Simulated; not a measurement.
**LiYb₂Cl₅: Electrostatic potentials at the Cl nuclei**

Cell: a computed structure from the Materials Project (it need not be an observed phase).

Space group C2/c (No. 15); a = 15.1622, b = 6.4864, c = 7.0744 Å, β = 95.45°.

| site | Wyckoff | site symmetry | x | y | z |
| --- | --- | --- | --- | --- | --- |
| Li | 4d | -1 | 0.2500 | 0.7500 | 0.0000 |
| Yb | 8f | 1 | 0.3970 | 0.7278 | 0.4308 |
| Cl7 | 8f | 1 | 0.4094 | 0.1176 | 0.5765 |
| Cl8 | 4e | 2 | 0.5000 | 0.5643 | 0.7500 |
| Cl10 | 8f | 1 | 0.7813 | 0.0732 | 0.6823 |

One atom of each set is listed; the run and its k-mesh use a cell of 16 atoms with edges of 8.25, 8.25, 7.07 Å.

Level of theory: DFT, PBE, plane waves and PAW, scalar-relativistic, 420 eV cutoff, Γ-centred 5×5×4 k-points, Fermi–Dirac smearing 0.02 eV.

The potential at a nucleus is that of all electrons and the other nuclei. A higher potential binds the core electrons more strongly, so differences between sites of one element are the initial-state part of core-level shifts.

**Question.** Rank the Cl sites by the potential at the nucleus, lowest first, and give each against the lowest.
A. Cl8: 4 Yb at 2.83–2.84 Å
B. Cl7: 1 Li at 2.57 Å, 3 Yb at 2.72–3.11 Å
C. Cl10: 2 Li at 2.48–2.61 Å, 3 Yb at 2.80–3.06 Å

**Answer.** B (0.00 V), C (0.15 V), A (0.25 V).

Cost: the run behind this (16 atoms in its input) took 3.7 min of wall time on one thread of Arm Neoverse N1. The command was `dft run input.yaml --threads 1 --pin off --max-ram 2560MiB --backend cpu --events-out ev --progress --plain --runs-dir out`. The host was shared with other jobs. The program was a development build.
